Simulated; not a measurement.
The system is GaSe.

```
Se Ga
1.0
     3.74200    0.00000    0.00000
    -1.87100    3.24067    0.00000
     0.00000    0.00000   15.91900
Se Ga
4 4
Cartesian
  1.8710 1.0802 6.3676
  0.0000 2.1604 14.3271
  1.8710 1.0802 1.5919
  0.0000 2.1604 9.5514
  1.8710 1.0802 13.1013
  0.0000 2.1604 5.1418
  1.8710 1.0802 10.7772
  0.0000 2.1604 2.8177
```

Base run:

| Property | Result |
| --- | --- |
| Program | unnamed code |
| Functional | LDA |
| Potentials or basis | built-in PAW |
| Cutoff | 420 eV (not typed: the program's choice for these potentials) |
| k mesh | 6 × 6 × 2 |
| Occupations | fermi-dirac, width 0.05 eV |
| Spin | no spin polarisation |

Its results: band gap on the k mesh 0.98 eV, direct; pressure -1.8 GPa; largest force 1.231 eV/Å.

Question: After a change of settings the same cell gave: band gap on the k mesh 1.36 eV, direct; pressure 5.0 GPa; largest force 1.263 eV/Å. Which change was it?
A. functional from LDA to PBEsol
B. functional from LDA to RPBE
C. functional from LDA to BLYP

Answer: B.

RPBE binds less tightly than LDA, so the same cell stands under more pressure.

Caveats: the PAW data sets come from PBE, with cores solved anew for the run's functional, which leaves a small shift of forces and pressure; forces of over 1 eV/Å show positions far from the minimum, so gaps and moduli don't describe the material at rest; this functional lacks dispersion, which binds the layers, so the pressure and a relaxed spacing across them are unreliable (some runs).

Runs at the PBE level aren't shown here.

Timing: 5 timed runs behind this (inputs of 8 atoms) took 11 to 20 s of wall time each (median 11 s), on 4 threads of Arm Neoverse V2. For example: PBEsol band structure, 11 s; BLYP band structure, 11 s; RPBE band structure, 11 s; LDA band structure, 19 s. Launch command: `dft run input.yaml --threads 4 --pin off --max-ram 11264MiB --backend cpu --events-out ev --progress --plain --runs-dir out`. This isn't a like-for-like benchmark. The hosts were shared, and the program was a development build.
